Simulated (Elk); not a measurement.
**Along the shortest PrZn bond**

```xyz
2
Lattice="3.6780 0.0000 0.0000 0.0000 3.6780 0.0000 0.0000 0.0000 3.6780" Properties=species:S:1:pos:R:3 pbc="T T T"
Pr    0.0000    0.0000    0.0000
Zn    1.8390    1.8390    1.8390
```

Atom numbers follow the list: Pr1, Zn2.

The cell comes from COD entry 1538181, which wasn't checked; take it as a given geometry. It is an old determination, and later ones may differ.

Semilocal functionals without a Hubbard term describe localised f shells poorly; where the shell is localised, the real material differs.

Runs of this kind can end on a higher state of the open shell or of the magnetic order, so this needn't be the ground state of the method.

No spin–orbit coupling, which matters for the heavy atoms here.

The calculation used Elk 11.2.3 with local patches, DFT, PBE, all-electron APW+lo, Dirac cores, scalar-relativistic bands.

Settings: a Γ-centred 8×8×8 k mesh, Fermi–Dirac smearing of 0.0272 eV, R·Kmax = 8 on the mean sphere radius, lmax = 10, spin-polarised from start moments Pr1 up, ending with a cell moment of 2.73 μB; no run of a second program bears this one out, and levels, gaps and moments can depend on Elk's basis and start.

The line runs from the nucleus of Pr1 to its nearest neighbour, Zn2 or a periodic image of it, 3.185 Å away.

Sphere radii: Pr 2.80, Zn 2.40 bohr.

The ELF can kink where the line crosses a sphere's surface.

Task: What are the place and value of the density minimum between the two nuclei?

Result: 0.15 e/Å³, about 1.67 Å from Pr1, where the ELF is 0.19.

The profile (rows next to the minimum left out):

| x (Å) | density (e/Å³) | ELF | spin density (μB/Å³) |
| --- | --- | --- | --- |
| 0.108 | 1140 | 0.69 | 4.3 |
| 0.270 | 79.7 | 0.63 | 7.64 |
| 0.432 | 21.4 | 0.69 | 3.3 |
| 0.594 | 5.47 | 0.40 | 1.22 |
| 0.756 | 2.53 | 0.69 | 0.477 |
| 0.918 | 1.28 | 0.79 | 0.199 |
| 1.080 | 0.63 | 0.65 | 0.0895 |
| 1.242 | 0.323 | 0.35 | 0.0441 |
| 2.213 | 0.377 | 0.19 | 0.0048 |
| 2.375 | 0.777 | 0.19 | 0.0026 |
| 2.537 | 2.25 | 0.34 | -0.000203 |
| 2.699 | 8.78 | 0.65 | -0.00322 |
| 2.861 | 34.8 | 0.76 | -0.00623 |
| 3.023 | 121 | 0.25 | -0.021 |

Cost: the Elk run behind this (2 atoms in its input) needed 2.8 min on one thread of Arm Neoverse N1. Command: `OMP_NUM_THREADS=1 elk`. The host was shared with other jobs, which can slow a run.
